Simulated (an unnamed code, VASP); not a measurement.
# In3Sn5Te8 (Sn0.6In0.4Te, rock salt): VASP beside the unnamed code

Aim: how closely do two programs agree when they are given the same cell, functional and k mesh? The cell is invented: As first built, before any earlier steps moved the atoms or strained the cell (in the runner's words): 1x2x2 conventional cells of the SnTe type (32 atoms: 6 In, 10 Sn, 16 Te); Sn/In share their sites, the best of 600 random draws by like-pair counts in two shells; start lattice by linear mixing of the end members' cells; atoms moved at random by 0.02 A. It may not be a known or stable phase. Of the first pair: The structure shown is the start of the unnamed-code relaxation below; VASP solves that cell, so the two are compared at the walk's first step.

Method: plane waves, with VASP 6.6.1 beside it; LDA, in the unnamed code.

## (1) The starting structure

The cell holds 32 atoms: 6 In, 10 Sn and 16 Te. Cell: a = 6.245 Å, b = 12.490 Å, c = 12.490 Å, α = 90.0°, β = 90.0°, γ = 90.0°. It derives from SnTe (SnTe type, space group 225), repeated 1×2×2. As first built, before any earlier steps moved the atoms or strained the cell (in the runner's words): 1x2x2 conventional cells of the SnTe type (32 atoms: 6 In, 10 Sn, 16 Te); Sn/In share their sites, the best of 600 random draws by like-pair counts in two shells; start lattice by linear mixing of the end members' cells; atoms moved at random by 0.02 A.

## (2) the unnamed code: relaxation, LDA

The unnamed code runs on its default PAW (the set named soft_2) files.

The two programs are compared at the cell with which this relaxation starts, whose forces are those of its first step.

input.yaml reads:

```yaml
crystal:
  lattice:
    - [6.24502, 0.0, 0.0]
    - [0.0, 12.49004, 0.0]
    - [0.0, 0.0, 12.49004]
  atoms:
    - { symbol: In, position: [0.49147, 0.00097, 0.2496] }
    - { symbol: In, position: [0.49519, 0.25111, 0.99992] }
    - { symbol: In, position: [0.00945, 0.74644, 0.24871] }
    - { symbol: In, position: [0.00016, 0.49939, 0.50104] }
    - { symbol: In, position: [0.50285, 0.50077, 0.75011] }
    - { symbol: In, position: [0.49778, 0.75029, 0.50143] }
    - { symbol: Sn, position: [0.00039, 0.99664, 0.0027] }
    - { symbol: Sn, position: [0.99842, 0.25141, 0.24921] }
    - { symbol: Sn, position: [0.00347, 0.99948, 0.5024] }
    - { symbol: Sn, position: [0.0042, 0.24897, 0.74533] }
    - { symbol: Sn, position: [0.50112, 0.99842, 0.75158] }
    - { symbol: Sn, position: [0.50122, 0.24941, 0.49849] }
    - { symbol: Sn, position: [0.99729, 0.50236, 0.00155] }
    - { symbol: Sn, position: [0.49932, 0.50053, 0.25148] }
    - { symbol: Sn, position: [0.49942, 0.74711, 0.00267] }
    - { symbol: Sn, position: [0.99898, 0.74903, 0.75005] }
    - { symbol: Te, position: [0.49696, 0.99827, 0.00037] }
    - { symbol: Te, position: [0.49775, 0.2507, 0.25066] }
    - { symbol: Te, position: [0.00637, 0.99959, 0.25016] }
    - { symbol: Te, position: [0.9983, 0.25193, 0.00081] }
    - { symbol: Te, position: [0.50128, 0.00306, 0.50049] }
    - { symbol: Te, position: [0.50092, 0.24793, 0.74723] }
    - { symbol: Te, position: [0.99841, 0.00019, 0.74828] }
    - { symbol: Te, position: [0.997, 0.25124, 0.49912] }
    - { symbol: Te, position: [0.49819, 0.49949, 0.99828] }
    - { symbol: Te, position: [0.50283, 0.75233, 0.2517] }
    - { symbol: Te, position: [0.005, 0.49688, 0.25149] }
    - { symbol: Te, position: [0.99965, 0.75225, 0.99901] }
    - { symbol: Te, position: [0.5027, 0.50291, 0.50104] }
    - { symbol: Te, position: [0.50055, 0.74981, 0.75092] }
    - { symbol: Te, position: [0.99956, 0.49822, 0.75109] }
    - { symbol: Te, position: [0.00552, 0.75073, 0.50183] }
kpoints:
  mp_grid: { grid: [4, 2, 2], shift: [0.5, 0.5, 0.5] }
hamiltonian:
  xc: lda
scf:
  occupations: { method: methfessel_paxton, width: 0.15 }
output:
  forces: true
  stress: true
relax:
  f_tol: 0.02
  max_steps: 45
  cell: { stress_tol: 0.1 }
```

On the command line:

```console
$ dft run input.yaml --threads 4 --pin off --max-ram 15360MiB --backend cpu --events-out ev --progress --plain --runs-dir out
```

Numbers of over 12 decimals in the logs are rounded to 6 here.

The log of the run:

```text
The last accepted step is kept in <dir> (removed where the run ends without a failure and the disk answers)
Engine: dft, aarch64-unknown-linux-gnu
Pseudopotentials: kind: paw
Pseudopotential: In, paw, valence charge 13, recommended cutoff 420 eV (normal), In.paw
Pseudopotential: Sn, paw, valence charge 14, recommended cutoff 420 eV (normal), Sn.paw
Pseudopotential: Te, paw, valence charge 16, recommended cutoff 420 eV (normal), Te.paw
Functional definition: SPW92
  exchange = slater_x
  correlation = pw_c
Crystal: 32 atoms, lattice volume = 974.230 Å³
Basis set: ecut = 420 eV, 19005 PW (Γ)
Bands: 285, of which v1, the nominal top of the filled ones, is band 237 counted from 1 (236 counted from 0)
Symmetry: 1 space group operations
Space group: P1 (ITA 1), of the structure as read, at distance tolerance 9.9e-5 Å
k-points: 8 of 16 (time reversal used)
Non-local potential: In, projectors of the file, l = 0: 2, l = 1: 2, l = 2: 2, l = 3: 2
Non-local potential: Sn, projectors of the file, l = 0: 2, l = 1: 2, l = 2: 2, l = 3: 2
Non-local potential: Te, projectors of the file, l = 0: 2, l = 1: 2, l = 2: 2, l = 3: 2
PAW form: soft (Blöchl's): semilocal exchange-correlation on the pseudo side does not see the compensation charge
PAW frozen core: In, regenerated for the run's functional, and the local potential with it (the file was generated under x = pbe(κ = 0.804, μ = 0.219515), c = pbe(β = 0.066725))
PAW frozen core: Sn, regenerated for the run's functional, and the local potential with it (the file was generated under x = pbe(κ = 0.804, μ = 0.219515), c = pbe(β = 0.066725))
PAW frozen core: Te, regenerated for the run's functional, and the local potential with it (the file was generated under x = pbe(κ = 0.804, μ = 0.219515), c = pbe(β = 0.066725))
PAW one-centre angular grid: In, 590 points (default); XC on 64 Gauss nodes
PAW one-centre angular grid: Sn, 590 points (default); XC on 64 Gauss nodes
PAW one-centre angular grid: Te, 590 points (default); XC on 64 Gauss nodes
Initial density: superposition of atomic densities (neutral atoms: chi_scale 0, normalization atom), corrected by the library's trained network
Initial wavefunctions: pseudopotential atomic-orbital guess
Functional: x = slater, c = lda
SCF iter   1: F=—  HF=-200782.329868 eV  |F-HF|=—  |Δ(HF+E_count)|=         —  Δρ=5.43e-3  dr2=1.80e-1  ethr=1.77e-3  ⟨swp⟩=6.1  Hψ=8958  notcnv=0  defer=14
preconditioner: auto → Kerker (q_TF=auto, 2.420 Å⁻¹)  [metal: Δε(μ)=0.012 eV  Ē_g=10.612 eV  σ=0.150 eV  W_gap=0.07  n_scr=232 (ndim 8)  ℏωp=17.4 eV  f_vac=0.009  D(μ)=17.29/eV (n_scr^D=86)]
SCF iter   2: F=—  HF=-200782.241457 eV  |F-HF|=—  |Δ(HF+E_count)|=   8.84e-2  S|Δr|=    0.00e0  Δρ=2.76e-3  dr2=5.16e-2  ethr=3.80e-5  ⟨swp⟩=2.0  Hψ=3592  notcnv=0  defer=14
SCF iter   3: F=—  HF=-200782.226130 eV  |F-HF|=—  |Δ(HF+E_count)|=   1.53e-2  S|Δr|=    0.00e0  Δρ=5.10e-4  dr2=4.05e-3  ethr=1.09e-5  ⟨swp⟩=2.4  Hψ=3401  notcnv=0  defer=14
SCF iter   4: F=—  HF=-200782.225069 eV  |F-HF|=—  |Δ(HF+E_count)|=   1.06e-3  S|Δr|=    0.00e0  Δρ=2.22e-4  dr2=6.28e-4  ethr=8.55e-7  ⟨swp⟩=2.0  Hψ=3385  notcnv=0  defer=14
SCF iter   5: F=—  HF=-200782.224766 eV  |F-HF|=—  |Δ(HF+E_count)|=   3.03e-4  S|Δr|=    0.00e0  Δρ=4.45e-5  dr2=7.15e-5  ethr=1.33e-7  ⟨swp⟩=2.0  Hψ=3401  notcnv=0  defer=14
SCF iter   6: F=—  HF=-200782.225088 eV  |F-HF|=—  |Δ(HF+E_count)|=   3.22e-4  S|Δr|=    0.00e0  Δρ=2.26e-5  dr2=2.17e-5  ethr=1.51e-8  ⟨swp⟩=3.0  Hψ=4260  notcnv=0  defer=14
SCF iter   7: F=—  HF=-200782.225084 eV  |F-HF|=—  |Δ(HF+E_count)|=   3.65e-6  S|Δr|=    0.00e0  Δρ=1.00e-5  dr2=2.89e-6  ethr=4.57e-9  ⟨swp⟩=2.0  Hψ=3745  notcnv=0  defer=14
SCF iter   8: F=—  HF=-200782.225084 eV  |F-HF|=—  |Δ(HF+E_count)|=   6.48e-7  S|Δr|=    0.00e0  Δρ=4.60e-6  dr2=7.16e-7  ethr=6.09e-10  ⟨swp⟩=2.0  Hψ=3865  notcnv=0  defer=14
SCF iter   9: F=—  HF=-200782.225084 eV  |F-HF|=—  |Δ(HF+E_count)|=   1.43e-7  S|Δr|=    0.00e0  Δρ=1.49e-6  dr2=1.06e-7  ethr=1.51e-10  ⟨swp⟩=2.0  Hψ=3400  notcnv=0  defer=14
SCF iter  10: F=-200782.225084 eV  HF=-200782.225084 eV  |F-HF|=8.59e-9  |Δ(HF+E_count)|=   1.33e-8  S|Δr|=    0.00e0  Δρ=5.13e-7  dr2=1.12e-8  ethr=2.11e-11  ⟨swp⟩=4.0  Hψ=5577  notcnv=0
SCF 1 converged in 10 iterations: F = -200782.225084 eV  dr2 = 1.12e-8
  greatest PAW one-centre occupation: 0.999 electrons in one spin orbital (limit 2), on the Te atom at site 27 (counted from 0), in its partial waves of l = 2
relax step   1: F+E_penalty+E_count = -200782.22508354 eV  Δ(F+E_penalty+E_count) = +0.000e0 eV  max|allowed force component| = 2.181e-1 eV/Å  Δτ_max = 0.0000 Å  P = -1.492 GPa  Ω = 974.230 Å³  (10 SCF iters, dr2 threshold 1.00e-7 eV, accepted)
Crystal: 32 atoms, lattice volume = 920.066 Å³
Basis set: ecut = 420 eV, 17945 PW (Γ)
Initial density: handed on by an earlier stage of this run
[...]
Initial wavefunctions: pseudopotential atomic-orbital guess (no wavefunctions were taken with the density)
iter 1 solved again at ethr=5.46e-7 eV; its pass at ethr=3.10e-3 eV (dr2=2.59e-3 eV) is discarded
SCF iter   1: F=—  HF=-200782.487785 eV  |F-HF|=—  |Δ(HF+E_count)|=         —  Δρ=3.33e-5  dr2=1.77e-6  ethr=5.46e-7  ⟨swp⟩=3.0  Hψ=14921  notcnv=0
[...]
SCF converged after 6 iterations
Stability not checked: this state was not tested for a lower state beside it, because cold or Methfessel-Paxton smearing, or corrected tetrahedra, fill the levels in a way that the test cannot read (fill_not_monotonic; see scf.lower_state_search)
Free energy (F): -200782.488491 eV
Harris-Foulkes:  -200782.488491 eV  (|F-HF|=3.20e-10)
Internal energy: -200782.451803 eV  (E = F + TS)
E sigma→0 (E₀):  -200782.479319 eV
Entropy (-TS):   -0.036688 eV (-1.146 meV/atom)
Fermi energy:    9.675984 eV
Step filling:    the computed levels leave a gap of 0.0131 eV = 0.1 smearing widths at the electron count; against every level under it full and every level over it empty, smearing changes F+E_penalty+E_count by -20.952 meV and its σ→0 estimate by -11.780 meV
--- Per-component energies (eV) ---
  E_band       = -5103.016356
  E_kinetic    = 6246.345497
  E_local      = -34764.326027  (includes V_loc(G=0)·N_el)
  E_nonlocal   = -2938.492340
  E_hartree    = 20539.655991
  E_xc         = -7071.985875
  E_vxc        = -3291.561857  (∫ρ·V_xc dr)
  E_paw        = -136166.443799  (= ΣΔE_a)
  E_vpaw       = -11434.288959  (= ΣTr[D̂ρ^β])
  E_aug_tail   = -0.002730  (compensation charges beyond the density's cutoff)
  E_ewald      = -46644.017300
  E_core_change = 16.814780  (= ΣΔE_core)
  E_smearing   = -0.036688  (= −TS)
  E_closure    = -0.000000  (closes the sum)
  Σ components = -200782.488491   (vs F -200782.488491, Δ=0.00e0)
--- Forces (eV/Å), atoms counted from 1 ---
  atom   1  In     0.00001810    -0.00307433     0.00003949
  atom   2  In    -0.00062745    -0.00152860    -0.00113996
  atom   3  In     0.00058098     0.00187395     0.00397743
  atom   4  In     0.00097894     0.00167013     0.00235238
  atom   5  In    -0.00152166    -0.00016606    -0.00018201
  atom   6  In    -0.00024897    -0.00329238    -0.00368122
  atom   7  Sn    -0.00027982     0.00124150    -0.00064837
  atom   8  Sn     0.00002062     0.00552065     0.00169833
  atom   9  Sn     0.00062720     0.01020335     0.00330555
  atom  10  Sn    -0.00015771     0.00111756    -0.00034965
  atom  11  Sn    -0.00049376    -0.00429376    -0.00408922
  atom  12  Sn    -0.00141624    -0.01016989    -0.00352915
  atom  13  Sn    -0.00003993     0.00193991     0.00441429
  atom  14  Sn    -0.00216127    -0.00510256    -0.00610781
  atom  15  Sn     0.00009094    -0.00312444    -0.01072997
  atom  16  Sn    -0.00037794     0.00360071     0.00995335
  atom  17  Te     0.00121523     0.00751671     0.00242343
  atom  18  Te     0.00150475    -0.00077858    -0.00065571
  atom  19  Te     0.00085662    -0.00539822    -0.00534470
  atom  20  Te     0.00032874    -0.00677568    -0.00130966
  atom  21  Te     0.00056740    -0.00197127    -0.00063798
  atom  22  Te    -0.00034986     0.00261303     0.00696390
  atom  23  Te    -0.00048482    -0.00117273     0.00175006
  atom  24  Te     0.00020411     0.00228338    -0.00184428
  atom  25  Te     0.00185503    -0.00078362    -0.00403096
  atom  26  Te    -0.00126336     0.00912448     0.01657827
  atom  27  Te     0.00001233     0.00077259     0.00090013
  atom  28  Te    -0.00072374     0.00119825     0.00130612
  atom  29  Te    -0.00002339     0.01741054     0.01149890
  atom  30  Te     0.00061004    -0.00215036    -0.00391102
  atom  31  Te     0.00057674    -0.00495621    -0.00746792
  atom  32  Te     0.00012266    -0.01334577    -0.01150295
  max |Σ_I F_I| component: 2.27e-6 eV/Å
--- Stress (GPa, compression-positive) ---
       -0.001289      -0.003594      -0.000459
       -0.003594       0.001121       0.004845
       -0.000459       0.004845      -0.001416
  P = ⅓ Tr σ = -0.0005 GPa (-0.005 kbar)
--- Relaxed structure (4 steps of the walk, 4 accepted, 1 SCFs on fresh bases) ---
  F+E_penalty+E_count = -200782.48849114 eV   max|allowed force component| = 1.741e-2 eV/Å   (the final SCF, on the basis selected at the relaxed cell)
  cell:  # Å, volume = 942.1605 Å³
    - [6.167781, 0.000824576, -1.2123119509421127e-5]
    - [0.00164915, 12.358979, 0.000851821]
    - [-2.4246239018842253e-5, 0.000851821, 12.359856]
  atoms:
    - { symbol: In, position: [0.500244, -0.00076495, 0.250994] }
    - { symbol: In, position: [0.500410, 0.250301, 1.000628] }
    - { symbol: In, position: [0.000433634, 0.750156, 0.250184] }
    - { symbol: In, position: [0.000226523, 0.499952, 0.500562] }
    - { symbol: In, position: [0.500604, 0.500713, 0.749500] }
    - { symbol: In, position: [0.500410, 0.749543, 0.499969] }
    - { symbol: Sn, position: [0.000273442, 1.000081, 0.00213022] }
    - { symbol: Sn, position: [1.000257, 0.248406, 0.249744] }
    - { symbol: Sn, position: [0.000196054, 0.995265, 0.497977] }
    - { symbol: Sn, position: [0.000473933, 0.251768, 0.750458] }
    - { symbol: Sn, position: [0.500453, 1.000775, 0.751067] }
    - { symbol: Sn, position: [0.500511, 0.252247, 0.500792] }
    - { symbol: Sn, position: [1.000259, 0.499392, -0.00115863] }
    - { symbol: Sn, position: [0.500614, 0.502274, 0.252620] }
    - { symbol: Sn, position: [0.500379, 0.750433, 0.00267839] }
    - { symbol: Sn, position: [1.000435, 0.747643, 0.745558] }
    - { symbol: Te, position: [0.500236, 1.001827, 0.0011786] }
    - { symbol: Te, position: [0.500195, 0.248168, 0.248720] }
    - { symbol: Te, position: [0.000246946, 0.998405, 0.250704] }
    - { symbol: Te, position: [1.000338, 0.250356, 0.000606135] }
    - { symbol: Te, position: [0.500243, 1.610879341785207e-5, 0.500147] }
    - { symbol: Te, position: [0.500423, 0.250885, 0.752160] }
    - { symbol: Te, position: [1.000417, -8.952112260812856e-5, 0.750163] }
    - { symbol: Te, position: [1.000390, 0.249885, 0.500253] }
    - { symbol: Te, position: [0.500198, 0.498387, 0.998572] }
    - { symbol: Te, position: [0.500473, 0.752204, 0.250970] }
    - { symbol: Te, position: [0.000475372, 0.501233, 0.251621] }
    - { symbol: Te, position: [1.000399, 0.749873, 1.000198] }
    - { symbol: Te, position: [0.500280, 0.500572, 0.502490] }
    - { symbol: Te, position: [0.500364, 0.749874, 0.750454] }
    - { symbol: Te, position: [1.000458, 0.500390, 0.748837] }
    - { symbol: Te, position: [0.000402639, 0.747691, 0.497973] }
```

The job ended after 6.4 min (4 threads of Arm Neoverse V2, shared host; peak memory 5.3 GiB).

In the SCF lines HF is the Harris–Foulkes energy and dr2 the Hartree energy of the density residual, in eV; the loop may stop once dr2 is under the threshold and the program's other checks hold. Hψ counts applications of the Hamiltonian.

(Continued in part 2 of 2.)

[Lines on the potential files, build, host, timing and source positions are cut from VASP's logs without a mark.]

[Logs are printed without paths, hosts, clocks, repeated set-up lines and the standing remarks that a program may print on its own settings, such as how far it seeks lower states.]

[Hosts, paths, dates, database ids (printed as entryN), source tags and the programs' standing remarks are cut or masked in the printed files.]

[VASP runs that did not converge can be left out without a line of their own.]
